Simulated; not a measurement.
A trial cell of Sr3SnO, before relaxation:

```yaml
crystal:
  lattice:
    - [6.09461, 0.00000, 0.00000]
    - [0.00000, 6.09461, 0.00000]
    - [0.00000, 0.00000, 3.87809]
  atoms:
    - { symbol: Sr, position: [0.00000, 0.50000, 0.00000] }
    - { symbol: Sr, position: [0.50000, 0.00000, 0.00000] }
    - { symbol: Sr, position: [0.50000, 0.50000, 0.00000] }
    - { symbol: Sn, position: [0.00000, 0.00000, 0.50000] }
    - { symbol: O, position: [0.50000, 0.50000, 0.50000] }
```

Computed with an electronic-structure code, DFT PBE, scalar-relativistic, plane waves, PAW. Cutoff 420 eV, Gaussian smearing, Γ-centred meshes. Cell and atoms relax first on a coarse mesh and then on a finer one. In between, the cell is made exact in the group found at 0.06 Å. In metals the finer mesh still leaves noise of several meV/atom or more. The steps can't lower the symmetry of their start. No spin polarisation.

A guess keeps its type if space group and coordination stay and the shape of the cell changes little (axis ratios within about 15 %, angles within 6°); the volume may change.

Question: Does it keep its structure type, or change into something else?

Answer: It keeps its type. The symmetry stays P4/mmm (No. 123). The volume per atom grows by 37.5 %, from 28.8 to 39.6 Å³. The shortest distance goes from 1.94 Å (Sr–O) to 2.18 Å (Sr–O). The ratio c/a of the conventional cell changes by a factor of 1.01. Counting neighbours within 15 % of an atom's shortest distance, the start has O 2, Sn 10, Sr 2 and the end O 2, Sn 10, Sr 2.

The last run used a 6×6×10 mesh (in the run's order of axes) for its 5-atom cell and Gaussian smearing of 0.10 eV. Symmetry constrained the relaxation, so the result can be a saddle point. Another cell of Sr3SnO relaxed alike, in Pm-3m (a cell as deposited in COD), lies 1.22 eV/atom lower, so this cell isn't the stable form at this level.

Wall-clock times with 5 atoms in the input, where recorded: PBE single point, 2.6 s; PBE cell relaxation (3 runs), 18 to 54 s each. They ran on one thread of Intel Xeon 6975P-C (Granite Rapids). Launch command: `dft run input.yaml --threads 1 --pin off --max-ram 2560MiB --backend cpu --events-out ev --progress --plain --runs-dir out`. The times give a sense of scale, and aren't a controlled comparison. The hosts were shared, so the times are rough. The program was a development build.
